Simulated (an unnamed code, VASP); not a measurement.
# One calculation of AgI, two programs

```
I Ag
1.0
     0.00000    3.14500    3.14500
     3.14500    0.00000    3.14500
     3.14500    3.14500    0.00000
I Ag
1 1
Direct
  0.50000 0.50000 0.50000
  0.00000 0.00000 0.00000
```

Change from the starting cell: volume scaled by 1.06.

Alike in both runs: task single point; functional PBE; k mesh 8 × 8 × 8; occupations fermi-dirac, width 0.05 eV; no spin polarisation.

|  | VASP | unnamed code |
| --- | --- | --- |
| version | VASP 6.6.1 | unnamed code |
| potentials or method | VASP PAW PBE potentials, release 64 (I, Ag) | unnamed-code PAW |
| plane-wave cutoff (eV) | 520 | 420 |
| valence electrons in the cell | 18 | 36 |

```tsv
	VASP	unnamed code	unnamed code less VASP
gap on the k mesh at the Fermi level (eV)	0.88	0.88	-0.001
least direct gap on the mesh (eV)	2.07	2.07	+0.002
pressure (GPa)	-1.9	-1.8	+0.04
```

The two sets of potentials don't hold the same shells in valence.

Caveats: spin-orbit coupling is left out, which moves the levels of the heavy elements. A k mesh can miss the band edges.

How long it took:

|  | VASP | unnamed code |
| --- | --- | --- |
| wall time | not given | 2.4 s |
| run on | 1 core | 1 thread |
| processor | Intel Xeon Platinum 8375C (Ice Lake) | Intel Xeon at 2.3 GHz |
| launch command | `mpirun -np 1 vasp_std > vasp.out` | `dft run input.yaml --threads 1 --pin off --max-ram 3584MiB --backend cpu --events-out ev --progress --plain --runs-dir out` |

Each run was timed once on a host shared with other jobs, which can slow it. A run may also have computed things that aren't shown. The unnamed code was a development build. These times show the scale of the cost.
